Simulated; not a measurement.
# Calculated gradients around a point defect for CsBr with a Cs vacancy

Defect: a Cs vacancy, cell charge -1, 31 atoms; a supercell of CsBr (CsCl type, Pm-3m) built from a computed structure from the Materials Project (it need not be an observed phase), with all atoms left at the host's positions.

```
Cs Br
1.0
     0.00000    8.65124    8.65124
     8.65124    0.00000    8.65124
     8.65124    8.65124    0.00000
Cs Br
15 16
Direct
  0.50000 0.00000 0.00000
  0.00000 0.50000 0.00000
  0.00000 0.00000 0.50000
  0.25000 0.25000 0.25000
  0.50000 0.50000 0.00000
  0.50000 0.00000 0.50000
  0.75000 0.25000 0.25000
  0.00000 0.50000 0.50000
  0.25000 0.75000 0.25000
  0.25000 0.25000 0.75000
  0.50000 0.50000 0.50000
  0.75000 0.75000 0.25000
  0.75000 0.25000 0.75000
  0.25000 0.75000 0.75000
  0.75000 0.75000 0.75000
  0.12500 0.12500 0.12500
  0.62500 0.12500 0.12500
  0.12500 0.62500 0.12500
  0.12500 0.12500 0.62500
  0.37500 0.37500 0.37500
  0.62500 0.62500 0.12500
  0.62500 0.12500 0.62500
  0.87500 0.37500 0.37500
  0.12500 0.62500 0.62500
  0.37500 0.87500 0.37500
  0.37500 0.37500 0.87500
  0.62500 0.62500 0.62500
  0.87500 0.87500 0.37500
  0.87500 0.37500 0.87500
  0.37500 0.87500 0.87500
  0.87500 0.87500 0.87500
```

Sites (sets of like atoms) are named by element and the number of their first atom in this list.

The vacancy sits at fractional position (0.0000, 0.0000, 0.0000).

Method: Kohn–Sham DFT, PBE, plane waves and PAW, scalar-relativistic, 420 eV cutoff, Γ-centred 2×2×2 k-points, Fermi–Dirac smearing 0.01 eV, cell charge -1.

V_zz is the principal component of the electric field gradient with the largest magnitude, η = (V_xx − V_yy)/V_zz and C_Q = eQV_zz/h.

Moments used: Q(79Br) = 308.7 mb; Q(133Cs) = -3.430 mb.

Problem. List the sites by distance from the defect with their parameters.

Solution. The run is not spin-polarised.

```
site  atoms alike  distance (Å)  V_zz (10²¹ V/m²)     η  C_Q (MHz)
Br16            8          3.75             -2.96  0.00      -22.1
 Cs7            6          4.33             -1.99  0.00      0.165
 Cs1            6          6.12              1.08  0.86     -0.090
Br20            8          7.17              0.18  0.00       1.31
 Cs4            2          7.49              0.00     –          0
Cs11            1          8.65              0.00     –          0
```

In the pure host every site is cubic and has no gradient, so all of these come from the defect and its images.

The defect repeats with the cell of 31 atoms, so it feels its images. Cs1, Br20, Cs4 and Cs11 lie about as near to a second image as to the first, so V_zz and η there (zeros too) aren't those beside a lone defect. A uniform background compensates the cell's charge. Without spin–orbit coupling (the program notes it for Cs) the gradients can shift by some per cent, and by up to a factor of two, as the program warns. The neighbours have not yet relaxed around the defect (largest force 0.31 eV/Å), and relaxing can change the values around it severalfold. Where η is near 1 the sign of V_zz means little.

The run behind this (31 atoms in its input) needed 62 s on one thread of Arm Neoverse V2, with a peak memory of 1.8 GiB. The command was `dft run input.yaml --threads 1 --pin off --max-ram 3072MiB --backend cpu --events-out ev --progress --plain --runs-dir out`. The machine was shared, and the program was a development build.
